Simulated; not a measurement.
Crystal: MnSe.

```xyz
2
Lattice="0.0000 2.9100 2.9100 2.9100 0.0000 2.9100 2.9100 2.9100 0.0000" Properties=species:S:1:pos:R:3 pbc="T T T"
Se    4.3650    4.3650    4.3650
Mn    0.0000    0.0000    0.0000
```

Base run:

* Program: an electronic-structure code
* Functional: PBEsol
* Potentials or basis: built-in PAW
* Cutoff: 420 eV (not typed: the program's choice for these potentials)
* k mesh: 8 × 8 × 8
* Occupations: fermi-dirac, width 0.05 eV
* Spin: collinear spin, ferromagnetic start
* Starting moments: [0.0, 4.0] μB
* Hubbard terms: Mn d U = 4 eV

Its results: band gap on the k mesh 0.71 eV, direct; pressure 3.7 GPa; net moment 5.00 μB per cell; site moments Se +0.03; Mn +4.41 μB.

Task: The run is repeated on the same cell with these changes: hubbard terms from Mn d U = 4 eV to Mn d U = 2 eV. What comes out?

Result: Band gap on the k mesh 0.46 eV, indirect (least direct gap 0.51 eV); pressure 2.3 GPa; net moment 5.00 μB per cell; site moments Se +0.06; Mn +4.34 μB.

Caveats: the magnetic or orbital state may not be the lowest; a cell with one magnetic atom can't hold antiferromagnetic order, which such compounds often take; the PAW data sets come from PBE, with cores solved anew for the run's functional, which leaves a small shift of forces and pressure; the density of states is complete only up to the lowest level of the last band computed.

A k mesh can miss the band edges.

Of two timed runs behind this (inputs of 2 atoms), the shorter took 4.5 s of wall time and the longer 4.7 s, on 2 threads of Intel Xeon 6975P-C (Granite Rapids). Launch command: `dft run input.yaml --threads 2 --pin off --max-ram 5632MiB --backend cpu --events-out ev --progress --plain --runs-dir out`. The hosts were shared, and the program was a development build.
